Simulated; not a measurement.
## TaO$_{2}$: a vibration from a frozen displacement

Computed with an electronic-structure code, DFT PBEsol, scalar-relativistic, plane waves, PAW. Settings: plane waves to 420 eV, k-mesh 10×10×16 (Γ-centred), Gaussian smearing 0.15 eV. Spin–orbit coupling is left out, which matters for the heavy elements here. No spin polarisation. Energies are free energies at this smearing, counted from the undisturbed cell; pressure is positive in compression.

Zero of the scan (relaxed at this level; it needn't be the usual structure):

```xyz
6
Lattice="4.9509 0.0000 0.0000 0.0000 4.9509 0.0000 0.0000 0.0000 2.8508" Properties=species:S:1:pos:R:3 pbc="T T T"
Ta    0.0000    0.0000    1.4254
Ta    2.4755    2.4755    0.0000
O     3.5322    1.4188    1.4254
O     1.4188    3.5322    1.4254
O     1.0567    1.0567    0.0000
O     3.8942    3.8942    0.0000
```

Atom 1 (Ta) is moved by x along the Cartesian unit vector (1.000, 0.000, 0.000); the cell and all other atoms stay fixed. The cell's volume is 69.88 Å³; the moved atoms weigh 180.948 u together and the others 244.944 u.

```csv
x (Å),ΔE (meV/cell),total force on the moved atoms along the move (eV/Å),pressure (GPa)
-0.1000,147.71,2.9509,0.8607
-0.0500,36.96,1.4780,0.2041
0.0000,0.00,0.0000,-0.0155
0.0750,83.13,-2.2154,0.4780
```

Question: What frequency belongs to this motion?

Answer: The force constant is k = −dF/dx = 29.551 eV/Å², from the parabola through x = -0.0500, 0 and 0.0750. In every cell the moved atoms swing against the rest, so the mass is μ = m₁m₂/(m₁ + m₂) = 104.069 u, and ν̃ = 521.5 cm⁻¹ × √(|k|/μ) = 278 cm⁻¹. The pattern needn't be a normal mode: ν̃² is then a weighted mean of the squared nonzero frequencies at the zone centre of this cell, so it lies between the lowest and the highest of them.

Question: How far does the harmonic law reach?

Answer: At x = -0.100 Å, kx²/2 = 147.76 meV against the computed 147.71 meV (-0.0 %): the well is still close to harmonic there.

No gap shows at this level, though a semilocal functional can close a small gap that the real compound has; without a gap these slopes depend on the k mesh and the smearing.

Time and hardware: 4 of the runs behind this (PBEsol single point; inputs of 6 atoms) took 2.8 to 66 s of wall time each, on 1 to 2 threads of AMD EPYC 9R45 (Zen 5) or Intel Xeon 6975P-C (Granite Rapids). Launch command of the longest: `dft run input.yaml --threads 1 --pin off --max-ram 2560MiB --backend cpu --events-out ev --progress --plain --runs-dir out`. The hosts were shared, so the times are rough. The program was a development build.
